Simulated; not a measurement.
# NMR crystallography of Ta₃N₅: given against relaxed positions

Start: a refined structure from the COD, atoms as given.

```cif
data_Ta3N5
_symmetry_space_group_name_H-M 'Cmcm'
_symmetry_Int_Tables_number 63
_cell_length_a 3.8862
_cell_length_b 10.2118
_cell_length_c 10.2624
_cell_angle_alpha 90.000
_cell_angle_beta 90.000
_cell_angle_gamma 90.000
loop_
_atom_site_label
_atom_site_type_symbol
_atom_site_symmetry_multiplicity
_atom_site_Wyckoff_symbol
_atom_site_fract_x
_atom_site_fract_y
_atom_site_fract_z
Ta1 Ta 4 c 0.5000 0.6971 0.2500
Ta3 Ta 8 f 0.5000 0.6345 0.5591
N7 N 4 c 0.5000 0.2632 0.2500
N9 N 8 f 0.5000 0.5470 0.1195
N13 N 8 f 0.5000 0.8086 0.0738
```

One atom of each set is listed; the run and its k-mesh use a cell of 16 atoms with edges of 5.46, 5.46, 10.26 Å.

Computed with an electronic-structure code: DFT, PBE, plane waves and PAW (field gradients read without the response of the frozen cores, which leaves them typically 4 to 6 % off), scalar-relativistic, 420 eV cutoff, Γ-centred 8×8×3 k-points, Fermi–Dirac smearing 0.02 eV.

The largest force at the start is 0.17 eV/Å. Relaxing the ions at fixed cell moves them by 0.013 Å at most (atom 1, Ta) and 0.009 Å rms. End positions:

Ta1 (0.5000, 0.6983, 0.2500)
Ta3 (0.5000, 0.6337, 0.5597)
N7 (0.5000, 0.2637, 0.2500)
N9 (0.5000, 0.5470, 0.1200)
N13 (0.5000, 0.8095, 0.0734)

```tsv
site	moved (Å)	first shell before	first shell after	V_zz before (10²¹ V/m²)	η before
Ta1	0.013	6 N at 2.04–2.14 Å	6 N at 2.04–2.14 Å	-9.83	0.13
Ta3	0.010	6 N at 1.96–2.24 Å	6 N at 1.95–2.26 Å	8.86	0.59
N7	0.005	4 Ta at 2.06–2.22 Å	4 Ta at 2.05–2.22 Å	0.81	0.18
N9	0.006	3 Ta at 1.96–2.04 Å	3 Ta at 1.95–2.05 Å	-2.44	0.84
N13	0.010	4 Ta at 2.03–2.24 Å	4 Ta at 2.03–2.26 Å	0.67	0.21
```

**Question.** How do the gradients change?

**Answer.** 

| site | V_zz after | η after | change of V_zz |
| --- | --- | --- | --- |
| Ta1 | -9.32 | 0.07 | +0.51 |
| Ta3 | 9.59 | 0.65 | +0.73 |
| N7 | 0.82 | 0.21 | +0.01 |
| N9 | -2.45 | 0.76 | -0.01 |
| N13 | 0.68 | 0.04 | +0.01 |

The largest change of V_zz is on Ta3, from 8.86 to 9.59. The whole tensor moves most on Ta1, by 1.23 along its most changed direction. In per cent, |V_zz| changes by -5 to +8 on Ta, 0 to +1 on N (all sites that start above 0.5). Where |V_zz| stays above 0.1, η moves most on N13, from 0.21 to 0.04.

At this cell the PBE pressure is 5 GPa, so with PBE the cell would grow if it were relaxed. Without spin–orbit coupling the gradients at and beside Ta can be off by some per cent, at some sites by more.

Run times: of two timed runs behind this (inputs of 16 atoms), the shorter took 48 s of wall time and the longer 2.7 min, on one thread of Intel Xeon Platinum 8259CL (Skylake/Cascade Lake). Launch command: `dft run input.yaml --threads 1 --pin off --max-ram 3072MiB --backend cpu --events-out ev --progress --plain --runs-dir out`. The hosts were shared, so the times are rough. The program was a development build.
